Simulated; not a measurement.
**How far is PAW off for RbBiS₂?**

```
Rb Bi S
1.0
     2.07775    1.19959    7.71385
    -2.07775    1.19959    7.71385
     0.00000   -2.39917    7.71385
Rb Bi S
1 1 2
Direct
  0.50000 0.50000 0.50000
  0.00000 0.00000 0.00000
  0.73385 0.73385 0.73385
  0.26615 0.26615 0.26615
```

Atoms are numbered in the order listed.

Structure from Materials Project entry mp-30041 (possibly hypothetical), not relaxed further.

No spin–orbit coupling, which matters for the heavy atoms here.

Levels of theory: DFT, PBEsol, PAW with the program's default frozen-core files, scalar-relativistic; DFT, PBEsol, all-electron PAW with datasets made for the crystal, scalar-relativistic; DFT, PBEsol, all-electron LAPW, scalar-relativistic.

For PAW: a Γ-centred 8×8×8 k mesh, Fermi–Dirac smearing of 0.03 eV, cutoff 420 eV, no spin polarisation; the PAW files were made with PBE, and the program remakes their frozen cores for this functional. The crystal-made all-electron datasets (AE datasets) take a cutoff of 240 eV at this cell. LAPW targets a basis error of 1 meV/atom. The runs share mesh, smearing and spin set-up. Plane-wave (PAW) pressures include the program's estimate of the Pulay term.

Stress and pressure are positive in compression.

No spin–orbit coupling: at heavy atoms the gradients can be off by tens of per cent for that reason.

Levels count from the top of the valence band.

```json
{"quantity": "pressure (GPa)", "PAW": "-1.20", "AE datasets": "-1.19", "LAPW": "-1.19"}
{"quantity": "stress xx (GPa)", "PAW": "-1.16", "AE datasets": "-1.15", "LAPW": "-1.15"}
{"quantity": "stress zz (GPa)", "PAW": "-1.28", "AE datasets": "-1.27", "LAPW": "-1.27"}
{"quantity": "force on S3, z (eV/Å)", "PAW": "-0.033", "AE datasets": "-0.031", "LAPW": "-0.031"}
{"quantity": "band gap (eV)", "PAW": "1.286", "AE datasets": "1.288", "LAPW": "1.287"}
{"quantity": "highest filled level at Γ (eV)", "PAW": "-0.756", "AE datasets": "-0.755", "LAPW": "-0.756"}
{"quantity": "lowest empty level at Γ (eV)", "PAW": "1.465", "AE datasets": "1.467", "LAPW": "1.466"}
{"quantity": "highest filled level at S0 (eV)", "PAW": "-0.038", "AE datasets": "-0.037", "LAPW": "-0.038"}
{"quantity": "lowest empty level at S0 (eV)", "PAW": "3.763", "AE datasets": "3.764", "LAPW": "3.763"}
{"quantity": "highest filled level at T (eV)", "PAW": "-0.392", "AE datasets": "-0.390", "LAPW": "-0.391"}
{"quantity": "lowest empty level at T (eV)", "PAW": "1.286", "AE datasets": "1.288", "LAPW": "1.287"}
{"quantity": "field gradient Vzz at Rb1 (10²¹ V/m²)", "PAW": "-5.32", "AE datasets": "?", "LAPW": "–"}
{"quantity": "field gradient Vzz at Bi2 (10²¹ V/m²)", "PAW": "?", "AE datasets": "?", "LAPW": "–"}
{"quantity": "field gradient Vzz at S3 (10²¹ V/m²)", "PAW": "-1.40", "AE datasets": "-1.39", "LAPW": "–"}
```

Q: What belongs in the row "field gradient Vzz at Bi2 (10²¹ V/m²)", column "AE datasets"?

A: 2.38.

Q: Give the missing entry: row "field gradient Vzz at Bi2 (10²¹ V/m²)", column "PAW".

A: 2.24.

Q: What belongs in the row "field gradient Vzz at Rb1 (10²¹ V/m²)", column "AE datasets"?

A: -5.25.

Time and hardware: 3 timed runs behind this (inputs of 4 atoms) took 20 to 49 s of wall time each, on one thread of Intel Xeon 6975P-C (Granite Rapids). Launch command: `dft run input.yaml --threads 1 --pin off --max-ram 4096MiB --backend cpu --events-out ev --progress --plain --runs-dir out`. The hosts were shared with other jobs. The program was a development build.
